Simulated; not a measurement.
Relax this structure to zero stress and force, keeping its symmetry:

```
H Cl
1.0
     3.03966   -2.50078    0.00000
     3.03966    2.50078    0.00000
     0.00000    0.00000    5.09356
H Cl
2 2
Direct
  0.94477 0.05523 0.82008
  0.05523 0.94477 0.32008
  0.76446 0.23554 0.00992
  0.23554 0.76446 0.50992
```

Computed with DFT LDA, scalar-relativistic, plane waves, PAW.

Settings: cutoff 420 eV, Γ-centred mesh 6×6×4 on the computed 4-atom cell, Gaussian smearing of 0.02 eV; no spin polarisation.

**Question.** What does it relax to?

**Answer.** The volume drops by 3.73 Å³/atom to 15.63 Å³/atom, and the energy falls by 24.2 meV/atom. Final structure:
```cif
data_structure
_symmetry_space_group_name_H-M 'Cmc2_1'
_symmetry_Int_Tables_number 36
_cell_length_a 5.6248
_cell_length_b 4.6596
_cell_length_c 4.7715
_cell_angle_alpha 90.000
_cell_angle_beta 90.000
_cell_angle_gamma 90.000
_cell_volume 125.06
loop_
_atom_site_label
_atom_site_type_symbol
_atom_site_symmetry_multiplicity
_atom_site_Wyckoff_symbol
_atom_site_fract_x
_atom_site_fract_y
_atom_site_fract_z
_atom_site_occupancy
H1 H 4 a 0.50000 0.46140 0.18886 1
Cl1 Cl 4 a 0.50000 0.25947 0.98114 1
```

Course of the relaxation (steps run on the plane waves of an earlier cell, and the basis is chosen afresh near the end, so energy and pressure can step there; trial steps that raised the energy were taken back; energies are free energies):

```csv
step,E − E_final (meV/atom),largest force component (eV/Å),P (GPa),V (Å³/atom)
1,24.2,0.233,-0.91,19.36
2,10.7,0.327,0.03,17.83
3,0.4,0.113,0.72,15.29
4,-0.4,0.060,-0.41,16.02
5,-0.7,0.030,0.05,15.75
6,-0.8,0.003,0.01,15.67
7,0.0,0.003,-0.02,15.67
8,0.0,0.001,0.00,15.63
9,0.0,0.001,-0.01,15.63
```

The cell holds molecules, and where no dispersion correction was added their binding is poorly described.

Cost: 1 run of about 0.56 core-minutes, on Arm Neoverse V1 (shared hosts).